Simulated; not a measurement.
Starting structure of a cell relaxation (symmetry kept):

```cif
data_structure
_symmetry_space_group_name_H-M 'P 1'
_symmetry_Int_Tables_number 1
_cell_length_a 6.7060
_cell_length_b 6.7128
_cell_length_c 6.8114
_cell_angle_alpha 91.983
_cell_angle_beta 94.464
_cell_angle_gamma 93.882
_cell_volume 304.74
loop_
_atom_site_label
_atom_site_type_symbol
_atom_site_fract_x
_atom_site_fract_y
_atom_site_fract_z
_atom_site_occupancy
Mo1 Mo 0.23629 0.54177 0.40901 1
Mo2 Mo 0.41565 0.23729 0.55236 1
Mo3 Mo 0.76371 0.45823 0.59099 1
Mo4 Mo 0.58435 0.76271 0.44764 1
Ru1 Ru 0.55037 0.41085 0.23749 1
Ru2 Ru 0.44963 0.58915 0.76251 1
Se1 Se 0.22287 0.21382 0.21664 1
Se2 Se 0.77713 0.78618 0.78336 1
Se3 Se 0.37725 0.71581 0.11699 1
Se4 Se 0.13035 0.37320 0.72886 1
Se5 Se 0.73100 0.13093 0.38140 1
Se6 Se 0.62275 0.28419 0.88301 1
Se7 Se 0.86965 0.62680 0.27114 1
Se8 Se 0.26900 0.86907 0.61860 1
```

These are results of DFT PBE, scalar-relativistic, plane waves, PAW, not measurements.

Cutoff 420 eV; k points 6×6×6 on the computed 14-atom cell (Γ-centred); Gaussian smearing, width 0.02 eV; no spin polarisation.

What does it relax to?

The volume increases by 0.24 Å³/atom to 22.01 Å³/atom, and the energy falls by 1.9 meV/atom. Final structure:
```
Mo Ru Se
1.0
     6.72651    0.00628    0.02481
    -0.44955    6.71942   -0.00193
    -0.50698   -0.27388    6.81370
Mo Ru Se
4 2 8
Direct
  0.23475 0.54150 0.41043
  0.41637 0.23559 0.55262
  0.76525 0.45850 0.58957
  0.58363 0.76441 0.44738
  0.55105 0.41151 0.23727
  0.44895 0.58849 0.76273
  0.22447 0.21353 0.21808
  0.77553 0.78647 0.78192
  0.37654 0.71612 0.11868
  0.12999 0.37221 0.73000
  0.73220 0.13162 0.37975
  0.62346 0.28388 0.88132
  0.87001 0.62779 0.27000
  0.26780 0.86838 0.62025
```

Cost: 1 run of about 16 core-minutes, on Intel Xeon 6975P-C (Granite Rapids) (shared hosts).